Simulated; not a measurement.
# LiF (Griceite) (Fm-3m): a series of runs

One crystal, LiF (Griceite), is run at these levels: LDA; tasks: single point, equation of state.

Everything below comes from runs of the program. Logs are shortened: lines on timing, memory, paths and dates and some standing lists are left out, and cuts for length are marked.

## 1. The structure

Symmetry: Fm-3m, No. 225, cubic system. The conventional cell has a = 4.028 Å, b = 4.028 Å, c = 4.028 Å, α = 90.00°, β = 90.00°, γ = 90.00°. F (site symmetry m-3m) is surrounded by 6 Li at 2.01 Å. Li (site symmetry m-3m) has 6 F at 2.01 Å as nearest neighbours.

## 2. Single point, LDA, 7.68 Å³/atom (volume scaled by 0.94)

File input.yaml:

```yaml
crystal:
  lattice:
    - [0.0, 1.972886423, 1.972886423]
    - [1.972886423, 0.0, 1.972886423]
    - [1.972886423, 1.972886423, 0.0]
  atoms:
    - { symbol: F, position: [0.5, 0.5, 0.5] }
    - { symbol: Li, position: [0.0, 0.0, 0.0] }
kpoints:
  mp_grid: { grid: [11, 11, 11] }
scf:
  occupations: { method: fermi_dirac, width: 0.05 }
hamiltonian:
  xc: lda
  pseudopotentials: { kind: all_electron, lapw: { basis_error: 0.001 } }
output:
  forces: true
  stress: true
  eigenvalues: true
```

Potentials or basis: all-electron LAPW, scalar-relativistic.

On the command line:

```console
$ dft run input.yaml --threads 1 --pin off --max-ram 3072MiB --backend cpu --events-out ev --progress --plain --runs-dir out
```

Log:

```text
Warning: RAYON_NUM_THREADS=1 ignored (pool sized by the plan → 1); use --threads N
LAPW: plane waves up to 8.854 Å⁻¹, error target 1.0e-3 eV per atom; small_component_spin mean_spin; Li in spheres of 0.871 Å, 3 of its electrons in bands, Dirac shells []; F in spheres of 1.102 Å, 7 of its electrons in bands, Dirac shells [] (how accurate: hamiltonian.pseudopotentials.lapw.basis_error, Limitations)
Engine: dft, aarch64-unknown-linux-gnu
Pseudopotentials: kind: all_electron
Pseudopotential: F, LAPW, valence charge 7, lapw/all_electron/scalar/gaussian/F, Koelling and Harmon's equation, gaussian nucleus
Pseudopotential: Li, LAPW, valence charge 3, lapw/all_electron/scalar/gaussian/Li, Koelling and Harmon's equation, gaussian nucleus
Functional definition: SPW92
  exchange = slater_x
  correlation = pw_c
Crystal: 2 atoms, lattice volume = 15.358 Å³
Basis set: ecut = 298.68630545713995 eV, 169 PW (Γ), exchange–correlation at level 2
Bands: 9, of which v1, the nominal top of the filled ones, is band 5 counted from 1 (4 counted from 0)
Symmetry: 48 space group operations
Space group: Fm-3m (ITA 225), of the structure as read, at distance tolerance 2.5e-5 Å
k-points: 56 of 1331
Non-local potential: F, projectors of the file, none
Non-local potential: Li, projectors of the file, none
Initial density: superposition of atomic densities (chi_scale 0.1, normalization cell, long waves kept (reshape's long-wave potential 0.00 eV rms))
Initial wavefunctions: plane waves of lowest kinetic energy (no species holds an atomic orbital)
Functional: x = slater, c = lda
iter 1 solved again at ethr=3.52e-3 eV; its pass at ethr=1.00e-1 eV (dr2=3.52e-1 eV) is discarded
SCF iter   1: F=—  HF=-2909.641149 eV  |F-HF|=—  |Δ(HF+E_count)|=         —  Δρ=5.16e-2  dr2=3.52e-1  ethr=3.52e-3  ⟨swp⟩=2.0  Hψ=3541  notcnv=0
preconditioner: auto → none  [insulator: Δε(μ)=10.848 eV  Ē_g=24.281 eV  σ=0.050 eV  W_gap=1.00  n_scr=0 (ndim 8)  ℏωp=26.8 eV  f_vac=0.000  D(μ)=0.00/eV (n_scr^D=0)  ε∞_Penn≈2.2]
iter 2 solved again at ethr=2.32e-5 eV; its pass at ethr=3.52e-3 eV (dr2=2.32e-3 eV) is discarded
SCF iter   2: F=—  HF=-2909.240644 eV  |F-HF|=—  |Δ(HF+E_count)|=   4.01e-1  Δρ=5.39e-3  dr2=2.34e-3  ethr=2.32e-5  ⟨swp⟩=2.1  Hψ=2693  notcnv=0  defer=1
SCF iter   3: F=—  HF=-2909.174548 eV  |F-HF|=—  |Δ(HF+E_count)|=   6.61e-2  Δρ=9.54e-3  dr2=1.20e-2  ethr=2.32e-5  ⟨swp⟩=3.0  Hψ=1678  notcnv=0
SCF iter   4: F=—  HF=-2909.171188 eV  |F-HF|=—  |Δ(HF+E_count)|=   3.36e-3  Δρ=7.51e-4  dr2=6.82e-5  ethr=2.32e-5  ⟨swp⟩=2.0  Hψ=1511  notcnv=0
SCF iter   5: F=—  HF=-2909.171213 eV  |F-HF|=—  |Δ(HF+E_count)|=   2.44e-5  Δρ=1.63e-4  dr2=3.38e-6  ethr=6.82e-7  ⟨swp⟩=2.0  Hψ=1288  notcnv=0
SCF iter   6: F=-2909.171213 eV  HF=-2909.171213 eV  |F-HF|=8.60e-10  |Δ(HF+E_count)|=   6.69e-8  Δρ=4.62e-6  dr2=2.43e-9  ethr=3.38e-8  ⟨swp⟩=2.0  Hψ=1288  notcnv=0
SCF 1 converged in 6 iterations: F = -2909.171213 eV  dr2 = 2.43e-9
SCF converged after 6 iterations
Free energy (F): -2909.171213 eV
Harris-Foulkes:  -2909.171213 eV  (|F-HF|=8.60e-10)
Internal energy: -2909.171213 eV  (E = F + TS)
E sigma→0 (E₀):  -2909.171213 eV
Fermi energy:    5.771117 eV
--- Per-component energies (eV) ---
  E_band       = -115.583484
  E_kinetic    = 2898.749165
  E_xc         = -317.686656
  E_electrostatic = -5490.233722  (all electrons and nuclei)
  E_smearing   = -0.000000  (= −TS)
  E_closure    = 0.000000  (closes the sum)
  E_atoms      = -2898.672788  (free atoms, spherical and without spin; not in F)
  Σ components = -2909.171213   (vs F -2909.171213, Δ=0.00e0)
  Basis errors (estimates in eV, not in F): energy 2.8e-4 per atom: plane waves 2.7e-4 (1.5e-4 summed), levels above the bands 5.0e-138, relativity 3.2e-9, radial functions 6.1e-6, core shells 3.0e-8; eigenvalues (radial functions only) 1.8e-5; not estimated: angular momenta, meshes, grids; target (lapw.basis_error) 1.0e-3; muffin-tin radii Li 0.871 Å, F 1.102 Å
--- Forces (eV/Å), atoms counted from 1 ---
  atom   1  F      0.00000000     0.00000000    -0.00000000
  atom   2  Li    -0.00000000     0.00000000     0.00000000
  max |Σ_I F_I| component: 9.24e-31 eV/Å
--- Stress (GPa, compression-positive) ---
       -2.221073       0.000000       0.000000
        0.000000      -2.221073       0.000000
        0.000000       0.000000      -2.221073
  P = ⅓ Tr σ = -2.2211 GPa (-22.211 kbar)
--- Band table (eV; the first three rows and the last of 56) ---
  k-point 0: bands = ["-38.6350", "-18.7797", "0.9750", "0.9750", "0.9750", "10.3714", "25.2428", "25.2428", "25.2428"]
  k-point 1: bands = ["-38.6279", "-18.7443", "0.7131", "0.9537", "0.9537", "10.6090", "22.6779", "24.0460", "24.0460"]
  k-point 2: bands = ["-38.6088", "-18.6467", "0.0612", "0.8976", "0.8976", "11.1468", "20.2874", "22.6100", "22.6100"]
  k-point 55: bands = ["-38.5221", "-18.0048", "-1.5011", "-1.2080", "0.1293", "15.8755", "16.0938", "18.8834", "20.7280"]
```

Wall time 3.6 s (1 thread of Arm Neoverse V2, shared host); peak memory 0.23 GiB.

Results:

* Free energy: -2909.1712 eV
* Pressure: -2.2 GPa
* Band gap on the k mesh: 9.40 eV, direct

Caveat: an odd mesh through Γ misses points on the zone boundary, where band edges often lie.

## 3. Single point, LDA, 7.84 Å³/atom (volume scaled by 0.96)

Edit input.yaml of step 2 so:

```diff
@@ -2,5 +2,5 @@
   lattice:
-    - [0.0, 1.972886423, 1.972886423]
-    - [1.972886423, 0.0, 1.972886423]
-    - [1.972886423, 1.972886423, 0.0]
+    - [0.0, 1.9867804471, 1.9867804471]
+    - [1.9867804471, 0.0, 1.9867804471]
+    - [1.9867804471, 1.9867804471, 0.0]
   atoms:
```

Potentials or basis: all-electron LAPW, scalar-relativistic.

On the command line:

```console
$ dft run input.yaml --threads 1 --pin off --max-ram 3072MiB --backend cpu --events-out ev --progress --plain --runs-dir out
```

Wall time 3.6 s (1 thread of Arm Neoverse V2, shared host); peak memory 0.23 GiB.

The run converged. Its results:

* Free energy: -2909.1651 eV
* Pressure: -3.8 GPa
* Band gap on the k mesh: 9.20 eV, direct

Caveat: an odd mesh through Γ misses points on the zone boundary, where band edges often lie.

## 4. Single point, LDA, 8.01 Å³/atom (volume scaled by 0.98)

Edit input.yaml of step 3 so:

```diff
@@ -2,5 +2,5 @@
   lattice:
-    - [0.0, 1.9867804471, 1.9867804471]
-    - [1.9867804471, 0.0, 1.9867804471]
-    - [1.9867804471, 1.9867804471, 0.0]
+    - [0.0, 2.0004828142, 2.0004828142]
+    - [2.0004828142, 0.0, 2.0004828142]
+    - [2.0004828142, 2.0004828142, 0.0]
   atoms:
```

On the command line:

```console
$ dft run input.yaml --threads 1 --pin off --max-ram 3072MiB --backend cpu --events-out ev --progress --plain --runs-dir out
```

Run time: 3.6 s. Hardware: 1 thread of Arm Neoverse V2, shared host; peak memory 0.23 GiB.

It converged, with:

```yaml
Free_energy: -2909.1559 eV
Pressure: -5.2 GPa
Band_gap_on_the_k_mesh: 9.00 eV, direct
```

Caveat: an odd mesh through Γ misses points on the zone boundary, where band edges often lie.

## 5. Single point, LDA, 8.17 Å³/atom

Edit input.yaml of step 4 so:

```diff
@@ -2,5 +2,5 @@
   lattice:
-    - [0.0, 2.0004828142, 2.0004828142]
-    - [2.0004828142, 0.0, 2.0004828142]
-    - [2.0004828142, 2.0004828142, 0.0]
+    - [0.0, 2.014, 2.014]
+    - [2.014, 0.0, 2.014]
+    - [2.014, 2.014, 0.0]
   atoms:
```

On the command line:

```console
$ dft run input.yaml --threads 1 --pin off --max-ram 3072MiB --backend cpu --events-out ev --progress --plain --runs-dir out
```

Wall time 3.5 s (1 thread of Arm Neoverse V2, shared host); peak memory 0.23 GiB.

Results (log left out):

| Item | Value |
| --- | --- |
| Free energy | -2909.1442 eV |
| Pressure | -6.4 GPa |
| Band gap on the k mesh | 8.82 eV, direct |

Caveat: an odd mesh through Γ misses points on the zone boundary, where band edges often lie.

## 6. Single point, LDA, 8.33 Å³/atom (volume scaled by 1.02)

Edit input.yaml of step 5 so:

```diff
@@ -2,5 +2,5 @@
   lattice:
-    - [0.0, 2.014, 2.014]
-    - [2.014, 0.0, 2.014]
-    - [2.014, 2.014, 0.0]
+    - [0.0, 2.0273381371, 2.0273381371]
+    - [2.0273381371, 0.0, 2.0273381371]
+    - [2.0273381371, 2.0273381371, 0.0]
   atoms:
```

Potentials or basis: all-electron LAPW, scalar-relativistic.

On the command line:

```console
$ dft run input.yaml --threads 1 --pin off --max-ram 3072MiB --backend cpu --events-out ev --progress --plain --runs-dir out
```

Wall time 3.6 s (1 thread of Arm Neoverse V2, shared host); peak memory 0.23 GiB.

Results (log left out):

| Property | Result |
| --- | --- |
| Free energy | -2909.1300 eV |
| Pressure | -7.5 GPa |
| Band gap on the k mesh | 8.65 eV, direct |

Caveat: an odd mesh through Γ misses points on the zone boundary, where band edges often lie.

## 7. Single point, LDA, 8.50 Å³/atom (volume scaled by 1.04)

Edit input.yaml of step 6 so:

```diff
@@ -2,5 +2,5 @@
   lattice:
-    - [0.0, 2.0273381371, 2.0273381371]
-    - [2.0273381371, 0.0, 2.0273381371]
-    - [2.0273381371, 2.0273381371, 0.0]
+    - [0.0, 2.0405030393, 2.0405030393]
+    - [2.0405030393, 0.0, 2.0405030393]
+    - [2.0405030393, 2.0405030393, 0.0]
   atoms:
```

On the command line:

```console
$ dft run input.yaml --threads 1 --pin off --max-ram 3072MiB --backend cpu --events-out ev --progress --plain --runs-dir out
```

It took 3.6 s on 1 thread of Arm Neoverse V2, shared host; peak memory 0.23 GiB.

It converged, with:

```
Free energy            : -2909.1137 eV
Pressure               : -8.5 GPa
Band gap on the k mesh : 8.48 eV, direct
```

Caveat: an odd mesh through Γ misses points on the zone boundary, where band edges often lie.

## 8. Single point, LDA, 8.66 Å³/atom (volume scaled by 1.06)

Edit input.yaml of step 7 so:

```diff
@@ -2,5 +2,5 @@
   lattice:
-    - [0.0, 2.0405030393, 2.0405030393]
-    - [2.0405030393, 0.0, 2.0405030393]
-    - [2.0405030393, 2.0405030393, 0.0]
+    - [0.0, 2.0535002244, 2.0535002244]
+    - [2.0535002244, 0.0, 2.0535002244]
+    - [2.0535002244, 2.0535002244, 0.0]
   atoms:
```

On the command line:

```console
$ dft run input.yaml --threads 1 --pin off --max-ram 3072MiB --backend cpu --events-out ev --progress --plain --runs-dir out
```

Wall time 3.7 s (1 thread of Arm Neoverse V2, shared host); peak memory 0.23 GiB.

It converged, with:

* Free energy: -2909.0955 eV
* Pressure: -9.3 GPa
* Band gap on the k mesh: 8.32 eV, direct

Caveat: an odd mesh through Γ misses points on the zone boundary, where band edges often lie.

## 9. Equation of state, LDA

Potentials or basis: all-electron LAPW, scalar-relativistic.

This step only gathers the single runs of the series.

Results:

```yaml
Equilibrium_volume: "7.47 Å³/atom (rough: see the caveat)"
Bulk_modulus: 87 GPa (rough)
```

Energy against volume, from the lowest point:
| volume (Å³/atom) | energy (meV/atom) |
| --- | --- |
| 7.679 | 0.00 |
| 7.842 | 3.07 |
| 8.006 | 7.64 |
| 8.169 | 13.53 |
| 8.333 | 20.61 |
| 8.496 | 28.75 |
| 8.659 | 37.84 |

Caveat: the minimum lies near or beyond the end of the volumes run.
